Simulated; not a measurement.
Band structure of EuP

```xyz
2
Lattice="0.0000 2.9581 2.9581 2.9581 0.0000 2.9581 2.9581 2.9581 0.0000" Properties=species:S:1:pos:R:3 pbc="T T T"
Eu    0.0000    0.0000    0.0000
P     2.9581    2.9581    2.9581
```

Atom numbers follow the list: Eu1, P2.

Conventional cell: a = 5.916 Å, b = 5.916 Å, c = 5.916 Å, α = 90.00°, β = 90.00°, γ = 90.00°. Eu (atom 1) is surrounded by 6 P at 2.96 Å. P (atom 2) has 6 Eu at 2.96 Å as nearest neighbours.

Structure from Materials Project entry mp-20300 (possibly hypothetical), not relaxed further.

Where the f shell is localised, expect the real compound to differ from this run without U.

Method: DFT, PBEsol, all-electron LAPW, Dirac equation with spin-orbit coupling.

Numerical set-up: a Γ-centred 10×10×10 k mesh, Fermi–Dirac smearing of 0.05 eV, basis error target 0.25 meV/atom, spin-polarised from start moments Eu1 7 μB, magnetisation along z, ending with a spin moment of 6.18 μB in the cell.

Points in fractions of the reciprocal vectors of this cell: Γ (0, 0, 0), X (0.5, 0, 0.5), U (0.625, 0.25, 0.625), K (0.375, 0.375, 0.75), L (0.5, 0.5, 0.5), W (0.5, 0.25, 0.75). The path joins them by straight lines in the order Γ–X–U–K–Γ–L–W–X; legs that retrace an earlier one aren't tabulated. Energies are in eV from the Fermi level.

(1) Metal or insulator at this level of theory?

(2) Tabulate bands 40 to 47, counted from the lowest band of the run, along the path.

Results:

(1) No gap opens: metallic or semimetallic.

(2) 
| k (1/Å) | point | band 40 | band 41 | band 42 | band 43 | band 44 | band 45 | band 46 | band 47 |
| --- | --- | --- | --- | --- | --- | --- | --- | --- | --- |
| 0.00 | Γ | -0.26 | -0.20 | 0.50 | 0.56 | 0.60 | 1.52 | 1.53 | 1.54 |
| 0.21 |  | -0.33 | -0.27 | -0.20 | 0.38 | 0.38 | 0.50 | 1.14 | 1.15 |
| 0.42 |  | -0.52 | -0.31 | -0.22 | -0.06 | 0.12 | 0.13 | 0.80 | 0.81 |
| 0.64 |  | -0.53 | -0.34 | -0.23 | -0.14 | -0.01 | 0.00 | 0.68 | 0.69 |
| 0.85 |  | -0.49 | -0.36 | -0.23 | -0.15 | -0.02 | -0.02 | 0.64 | 0.69 |
| 1.06 | X | -0.47 | -0.37 | -0.22 | -0.15 | -0.01 | 0.00 | 0.49 | 0.72 |
| 1.14 |  | -0.47 | -0.37 | -0.22 | -0.15 | -0.14 | -0.04 | 0.30 | 0.66 |
| 1.21 |  | -0.48 | -0.44 | -0.37 | -0.23 | -0.15 | -0.13 | 0.06 | 0.54 |
| 1.29 |  | -0.72 | -0.48 | -0.39 | -0.29 | -0.22 | -0.15 | -0.11 | 0.38 |
| 1.36 |  | -0.72 | -0.50 | -0.43 | -0.39 | -0.28 | -0.18 | -0.15 | 0.21 |
| 1.44 | U | -0.72 | -0.58 | -0.50 | -0.41 | -0.31 | -0.20 | -0.15 | 0.07 |
| 1.57 |  | -0.72 | -0.70 | -0.53 | -0.41 | -0.32 | -0.20 | -0.15 | -0.03 |
| 1.70 |  | -0.86 | -0.68 | -0.55 | -0.41 | -0.34 | -0.21 | -0.16 | -0.08 |
| 1.83 |  | -0.87 | -0.63 | -0.56 | -0.41 | -0.35 | -0.23 | -0.18 | -0.06 |
| 1.96 |  | -0.72 | -0.57 | -0.55 | -0.41 | -0.35 | -0.24 | -0.19 | 0.01 |
| 2.09 | K | -0.58 | -0.57 | -0.50 | -0.40 | -0.35 | -0.24 | -0.19 | 0.09 |
| 2.31 |  | -0.94 | -0.69 | -0.57 | -0.39 | -0.33 | -0.23 | -0.18 | -0.10 |
| 2.54 |  | -0.71 | -0.68 | -0.58 | -0.35 | -0.26 | -0.16 | -0.13 | -0.11 |
| 2.76 |  | -0.56 | -0.56 | -0.32 | -0.22 | -0.17 | -0.03 | 0.10 | 0.30 |
| 2.99 |  | -0.28 | -0.26 | -0.20 | 0.11 | 0.33 | 0.58 | 0.81 | 1.01 |
| 3.21 | Γ | -0.26 | -0.20 | 0.50 | 0.56 | 0.60 | 1.52 | 1.53 | 1.54 |
| 3.40 |  | -0.28 | -0.20 | 0.01 | 0.27 | 0.31 | 0.81 | 1.02 | 1.04 |
| 3.58 |  | -0.41 | -0.34 | -0.25 | -0.22 | -0.19 | 0.07 | 0.34 | 0.40 |
| 3.77 |  | -0.70 | -0.58 | -0.54 | -0.39 | -0.21 | -0.17 | -0.09 | 0.00 |
| 3.95 |  | -1.01 | -0.68 | -0.58 | -0.45 | -0.30 | -0.25 | -0.19 | -0.12 |
| 4.13 | L | -1.12 | -0.72 | -0.58 | -0.46 | -0.34 | -0.27 | -0.19 | -0.14 |
| 4.28 |  | -1.09 | -0.71 | -0.58 | -0.45 | -0.34 | -0.26 | -0.19 | -0.14 |
| 4.43 |  | -0.99 | -0.69 | -0.57 | -0.44 | -0.34 | -0.25 | -0.18 | -0.12 |
| 4.58 |  | -0.90 | -0.67 | -0.56 | -0.42 | -0.34 | -0.23 | -0.17 | -0.09 |
| 4.73 |  | -0.91 | -0.66 | -0.56 | -0.41 | -0.34 | -0.21 | -0.18 | -0.07 |
| 4.89 | W | -0.99 | -0.66 | -0.56 | -0.41 | -0.34 | -0.21 | -0.18 | -0.08 |
| 4.99 |  | -0.87 | -0.70 | -0.54 | -0.40 | -0.32 | -0.18 | -0.17 | -0.08 |
| 5.10 |  | -0.72 | -0.69 | -0.51 | -0.39 | -0.28 | -0.15 | -0.15 | 0.01 |
| 5.20 |  | -0.56 | -0.48 | -0.45 | -0.37 | -0.23 | -0.15 | -0.04 | 0.23 |
| 5.31 |  | -0.47 | -0.37 | -0.23 | -0.17 | -0.16 | -0.15 | 0.21 | 0.55 |
| 5.42 | X | -0.47 | -0.37 | -0.22 | -0.15 | -0.01 | 0.00 | 0.49 | 0.72 |

Time and hardware: the run behind this (2 atoms in its input) took 14 min of wall time on one thread (processor not recorded). The program was a development build.
